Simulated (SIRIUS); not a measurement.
Runs of SIRIUS 7.10.0 on TiSi. Symmetry: Cmmm, No. 65, orthorhombic system. Conventional cell: a = 3.632 Å, b = 4.235 Å, c = 3.804 Å, α = 90.00°, β = 90.00°, γ = 90.00°. Around Ti (site symmetry mmm) lie 8 Si at 2.63 to 2.85 Å and 4 Ti at 2.79 Å. Si (site symmetry mmm) is surrounded by 8 Ti at 2.63 to 2.85 Å and 4 Si at 2.79 Å. The cell comes from a database or a generator and needn't be the stable form of this composition.

```tsv
level	gap on the mesh (eV)	pressure (GPa)
GAM	none	-17.0
OPBE	none	-8.3
revPBE	none	1.5
PBEsol	none	(a)
AM05	none	(c)
BP86	none	0.9
PBE	none	-0.1
PW91	none	(b)
```

Alike in all rows: task single point; potentials or basis PseudoDojo 0.4.1 PBE standard (scalar relativistic); no spin polarisation; cell as given; k mesh 7 × 7 × 5; cutoff (eV) 1152; smearing fermi-dirac 0.05 eV.

Question: Estimate the missing entries.

Answer: (a) -4.0; (b) 0.3; (c) -4.9.

Caveats: the potentials were made for another functional, which shifts forces and pressure (some runs).

A gap of «none» marks a metal or a gap under the smearing width.

Wall times with 2 atoms in the input: BP86 single point, 29 s; PW91 single point, 29 s; PBE single point, 30 s; OPBE single point, 30 s; AM05 single point, 30 s; revPBE single point, 30 s; GAM single point, 36 s. They ran on one thread of Arm Neoverse V2. Each time covers all that its run computed. The hosts were shared with other jobs.
